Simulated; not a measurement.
A first try at a check of PAW against all-electron LAPW of Zn, space group P6_3/mmc, using the program, Python API.

The script, `zn_paw_lapw.py`:
```python
# -*- coding: utf-8 -*-
"""PAW against all-electron LAPW for Zn."""

import dft as az
import numpy as np

KGRID = (13, 13, 6)
SIGMA = 0.15
CHARGE = -1
MAX_ITERATIONS = 95


def count_gap(report):
    # lowest empty less highest filled band, counting bands; zero where they overlap
    return max(report.get("gap_by_band_count_ev") or 0.0, 0.0)

lattice = az.Lattice.of(
    (2.67, 0.0, 0.0),
    (-1.335, 2.312288, 0.0),
    (0.0, 0.0, 4.966),
)
sites = [
    ("Zn", (1 / 3, 2 / 3, 0.25)),
    ("Zn", (2 / 3, 1 / 3, 0.75)),
]
crystal = az.Crystal(lattice=lattice)
for symbol, position in sites:
    crystal = crystal.atom(symbol, position)

calculation = (
    crystal.calculation()
    .functional(az.Functional.LDA)
    .kpoints(*KGRID, center="gamma")
    .occupations(az.OccupationsMethod.FERMI_DIRAC, width=SIGMA)
    .charge(CHARGE)
    .scf(max_iterations=MAX_ITERATIONS)
    .stress()
    .forces()
    .band_table()
)
variants = {
    "PAW": calculation.pseudopotentials("paw"),
    "LAPW": calculation.pseudopotentials("all_electron", lapw=True),
}
# totals differ by the cores that each treatment holds, so compare what does not depend on them
rows = []
for label, variant in variants.items():
    summary = variant.run().report
    levels = np.array(summary["eigenvalues_ev"][0]) - summary["fermi_energy_ev"]
    print(label, "levels at the first k-point near E_F:", np.round(levels[np.abs(levels) < 5], 3))
    rows.append((label, summary["n_electrons"], np.trace(summary["stress_gpa"]) / 3, count_gap(summary)))
for row in rows:
    print("; ".join(f"{name} = {round(v, 4) if isinstance(v, float) else v}" for name, v in zip(["treatment", "electrons in bands", "P GPa", "gap by band count eV"], row)))
```

```console
$ python zn_paw_lapw.py
DeckWarning: basis.ecutwfc = 420 eV, auto-derived from the records' recommended cutoffs: set by Zn (normal level)
PAW levels at the first k-point near E_F: [-4.673]
LAPW levels at the first k-point near E_F: [-4.667]
treatment = PAW; electrons in bands = 25.0; P GPa = -5.293; gap by band count eV = 0.0
treatment = LAPW; electrons in bands = 41.0; P GPa = -4.454; gap by band count eV = 0.0
```
(Warnings from the package without file and line.)

No error stopped it. What is wrong with the input all the same?

The fault: the net charge is wrong for this system. The correction:

```diff
--- before
+++ after
@@ -8,3 +8,2 @@
 SIGMA = 0.15
-CHARGE = -1
 MAX_ITERATIONS = 95
@@ -34,3 +33,2 @@
     .occupations(az.OccupationsMethod.FERMI_DIRAC, width=SIGMA)
-    .charge(CHARGE)
     .scf(max_iterations=MAX_ITERATIONS)
```

The mended script runs so:

```console
$ python zn_paw_lapw.py
DeckWarning: basis.ecutwfc = 420 eV, auto-derived from the records' recommended cutoffs: set by Zn (normal level)
PAW levels at the first k-point near E_F: [-3.509 -3.069]
LAPW levels at the first k-point near E_F: [-3.507 -3.069]
treatment = PAW; electrons in bands = 24.0; P GPa = -9.1884; gap by band count eV = 0.0
treatment = LAPW; electrons in bands = 40.0; P GPa = -9.1869; gap by band count eV = 0.0
```
(Warnings from the package without file and line.)

Reading the output:
- The computed bands are complete only to about 2.7 eV above the Fermi level.
- For a metal this k-point mesh is coarse: on a finer one energies can move by several to tens of meV an atom and pressures by half a GPa or more, differences at one mesh by less.
- The smearing is wide enough that free energy and stress hold a thermal part of the electrons.
- A gap by band count of zero or less means overlapping bands, a metal.
- Of the deposited cell: the entry's cell lengths or inner coordinates differ somewhat from later room-temperature determinations.
- At these settings the cell as given stands under about -9 GPa, so it isn't at this functional's equilibrium volume.
- Gaps and levels are Kohn-Sham values on a finite set of k-points.
- Pressure is positive in compression; the treatments may keep other shells as core, so totals and counts of electrons can differ.
- Hardware and time: 18 s on 1 thread of Arm Neoverse V2, with other jobs on the host, peak memory 0.54 GiB.
